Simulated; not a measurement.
Input and command of a plane-wave DFT calculation:

```yaml
crystal:
  lattice:
    - [5.680217882, 0.0, 0.0]
    - [-2.840108941, 4.9192129848, 0.0]
    - [0.0, 0.0, 33.6469655413]
  atoms:
    - { symbol: Ti, position: [0.0, 0.3333333333, 0.5664289787] }
    - { symbol: Ti, position: [0.4874894198, 0.3313853605, 0.5527454598] }
    - { symbol: Ti, position: [0.0019479728, 0.822770726, 0.5527454598] }
    - { symbol: Ti, position: [0.5105626074, 0.8458439135, 0.5527454598] }
    - { symbol: Ti, position: [0.341287561, 0.5068439519, 0.6275871801] }
    - { symbol: Ti, position: [0.8264893814, 0.5011102758, 0.6275871801] }
    - { symbol: Ti, position: [0.3333333333, 0.0, 0.6204812961] }
    - { symbol: Ti, position: [0.8322230576, -0.0079542277, 0.6275871801] }
    - { symbol: Ti, position: [0.0, 0.3333333333, 0.7047475001] }
    - { symbol: Ti, position: [0.4995670759, 0.3336574823, 0.6977320608] }
    - { symbol: Ti, position: [-0.0003241489, 0.8325762603, 0.6977320608] }
    - { symbol: Ti, position: [0.500757073, 0.8337662574, 0.6977320608] }
    - { symbol: Ti, position: [0.3458305677, 0.5065044713, 0.7674045182] }
    - { symbol: Ti, position: [0.826828862, 0.505992763, 0.7674045182] }
    - { symbol: Ti, position: [0.3333333333, 0.0, 0.7623741606] }
    - { symbol: Ti, position: [0.8273405703, -0.0124972343, 0.7674045182] }
basis:
  ecutwfc: 420
kpoints:
  mp_grid: { grid: [6, 6, 1] }
hamiltonian:
  xc: pbe
scf:
  occupations: { method: gaussian, width: 0.1 }
output:
  forces: true
  stress: true
  eigenvalues: true
efield:
  axis: 3
  dipole_correction: true
  ramp_width: 0.04
```

```bash
dft run input.yaml --threads 8 --pin off --max-ram 20480MiB --backend cpu --events-out ev --progress --plain --runs-dir out
```

Processor: Intel(R) Xeon(R) Processor @ 2.70GHz, 8 threads, on a host shared with other jobs.

**Question.** How long does it run, and how much memory does it take?

**Answer.** About 18 s on 8 threads of Intel(R) Xeon(R) Processor @ 2.70GHz, on a shared host, peak memory 3.6 GiB. It solves 116 bands at 8 k points (the mesh reduced by the symmetry that the task leaves, which can be less than the crystal's) with about 18461 plane waves, in 9 SCF iterations.
